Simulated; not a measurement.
SF6, one structure, two calculations

Cell: a computed structure from the Materials Project (it need not be an observed phase), atoms as given.

```xyz
21
Lattice="4.7106 0.0000 0.0000 0.6228 7.8508 0.0000 0.6733 3.7778 7.0333" Properties=species:S:1:pos:R:3 pbc="T T T"
S     0.0000    0.0000    0.0000
S     2.8134    7.7625    4.7105
S     3.1934    3.8661    2.3228
F     1.2819    7.9048    1.4324
F     4.7249    3.7239    5.6009
F     4.6572    6.4727    0.3633
F     1.3496    5.1560    6.6700
F     3.4484    0.7666    0.5535
F     2.5583   10.8621    6.4798
F     2.0668    7.9019    6.0935
F     3.9400    3.7268    0.9398
F     3.5601    7.6239    3.3275
F     2.4466    4.0047    3.7058
F     1.6576    6.8284    4.1812
F     4.3491    4.8003    2.8521
F     3.9694    8.6967    5.2394
F     2.0373    2.9319    1.7939
F     2.0397    9.0259    4.1671
F     3.9671    2.6027    2.8662
F     3.5858    6.4984    5.2542
F     2.4210    5.1303    1.7791
```

Atoms are numbered from 1 in the order listed; like atoms form one site, named after its first atom.

First run. Method: Kohn–Sham DFT, PBE, plane waves and PAW, scalar-relativistic, 420 eV cutoff, Γ-centred 5×4×3 k-points, Fermi–Dirac smearing 0.02 eV.

```csv
site,atom,V_zz (10²¹ V/m²),η
S1,1,-0.015,0.42
F4,4,27.9,0.00
F8,8,27.9,0.00
F18,18,28.0,0.00
F10,10,28.0,0.00
F12,12,28.0,0.00
F16,16,28.0,0.00
```

Second run. The same atoms and settings, except that the functional is r2SCAN and the cutoff is 500 eV.

Problem. What does the second run give?

Solution. 

```
site  atom   V_zz     η  change of V_zz
  S1     1  0.021  0.78               –
  F4     4   28.8  0.00           +0.89
  F8     8   28.8  0.00           +0.87
 F18    18   28.8  0.00           +0.87
 F10    10   28.8  0.00           +0.87
 F12    12   28.9  0.00           +0.88
 F16    16   28.9  0.00           +0.88
```

The largest change of V_zz along a kept axis is on F4, from 27.9 to 28.8. In per cent, |V_zz| changes by +3 on F (all sites that start above 0.5). On S1 the largest principal value lies along another axis in the second run, so the two V_zz can't be compared directly. Sites with |V_zz| of 0.02 or less aren't listed.

For the first run: At this cell the PBE pressure is 5 GPa, so with PBE the cell would grow if it were relaxed. The entry's cell may itself be off. The largest force is 0.5 eV/Å, so the atoms aren't at the calculated equilibrium and relaxing them would move these values.

Of two timed runs behind this (inputs of 21 atoms), the shorter took 57 s of wall time and the longer 1.9 min, on one thread of Arm Neoverse V2. Launch command: `dft run input.yaml --threads 1 --pin off --max-ram 2560MiB --backend cpu --events-out ev --progress --plain --runs-dir out`. The hosts were shared with other jobs. The program was a development build.
